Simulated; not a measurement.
**Hf₂S: how the axes shrink under pressure**

Hf₂S, P6_3/mmc, a = 3.388 Å, c = 11.805 Å. The structure is a Materials Project entry; whether it is the stable form wasn't checked. The program: PBE, PAW, 420 eV, Γ-centred 12×12×4 mesh on 6 atoms, Gaussian smearing 0.10 eV; no spin polarisation. Cell and atoms are relaxed at each pressure, and no other structure is tried, so the rows at high pressure may lie past a change of phase. y = 100 ln(c/c0) with c0 = 11.8050 Å, so nearly a change in per cent. The pressures are the targets, met within 0.03 GPa.

| P (GPa) | y | 100 ln(a/a0) |
| --- | --- | --- |
| -2.0 | ? | ? |
| 0.0 | 0.00 | 0.00 |
| 2.0 | -0.27 | -0.63 |
| 5.0 | -0.79 | -1.40 |
| 10.0 | -1.45 | -2.65 |
| 20.0 | -2.51 | -4.83 |
| 40.0 | -4.15 | -8.32 |

**Question.** Fit y = c1 P + c2 P² to the other rows, give the linear compressibility along c, and predict the missing y.

**Answer.** Least squares on the rows shown. y = −0.1528 P + 0.001232 P². The linear compressibility along c is −c1/100 = 1.53 per TPa, against 2.81 along a from the same fit to the last column (its missing entry is 0.61): the crystal is softer along a at low pressure. The runs next to zero pressure give 1.58 and 3.08, so a parabola over the whole range misstates the start. With a term in P³ added, the coefficient of P becomes -0.1669, 9 % more, which shows how far this figure hangs on the form. At P = -2.0 the fit asked for gives 0.31. The run gave 0.36, so the fit is 0.05 too low, within twice the rms miss on the fitted rows (0.04).

Spin–orbit coupling is left out, which can shift energies with elements as heavy as these.

Time and hardware: 7 of the runs behind this (inputs of 6 atoms) took 2.4 to 4.1 min of wall time each (median 2.8 min), on one thread of Arm Neoverse V1 or Intel Xeon Platinum 8175M (Skylake/Cascade Lake). Of these: PBE cell relaxation, 4.1 min. Launch command: `dft run input.yaml --threads 1 --pin off --max-ram 2560MiB --backend cpu --events-out ev --progress --plain --runs-dir out`. The hosts were shared with other jobs. The program was a development build.
